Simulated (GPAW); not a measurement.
Runs of GPAW 26.7.0 on TiC. The structure is cubic, space group Fm-3m (No. 225). Conventional cell: a = 4.331 Å, b = 4.331 Å, c = 4.331 Å, α = 90.00°, β = 90.00°, γ = 90.00°. Around Ti (site symmetry m-3m) lie 6 C at 2.17 Å. Around C (site symmetry m-3m) lie 6 Ti at 2.17 Å. The cell is a database's computed one.

```tsv
level	gap on the mesh (eV)	pressure (GPa)	relaxed volume (Å³/atom)
PBEsol+D3(BJ)+ATM	none	0.0	9.73
PBEsol	none	0.1	(b)
PBEsol+D3(BJ)	none	0.0	9.68
PBEsol+D4	none	0.2	(a)
PBEsol+D3	none	0.3	9.76
```

Alike in all rows: task relaxation of cell and atoms; potentials or basis PAW data sets generated in the run's folder for this functional, pw; no spin polarisation; cell relaxed; k mesh 11 × 11 × 11; cutoff (eV) 800; smearing fermi-dirac 0.05 eV.

Question: Fill in the values left out.

Answer: (a) 9.82; (b) 9.93.

Caveats: the real-space grid changes only in steps as the cell moves; pairwise dispersion overbinds metals, which lowers pressure and volume (some runs).

A gap of «none» marks a metal or a gap under the smearing width.

Runs at the PBE level aren't shown here.

Cost: 5 timed runs behind this (inputs of 2 atoms) took 48 s to 1.8 min of wall time each (median 63 s), on one thread of Arm Neoverse V1. Among them: PBEsol+D3 cell relaxation, 48 s; PBEsol cell relaxation, 49 s; PBEsol+D3(BJ) cell relaxation, 63 s; PBEsol+D4 cell relaxation, 1.8 min. This isn't a like-for-like benchmark. The hosts were shared with other jobs.
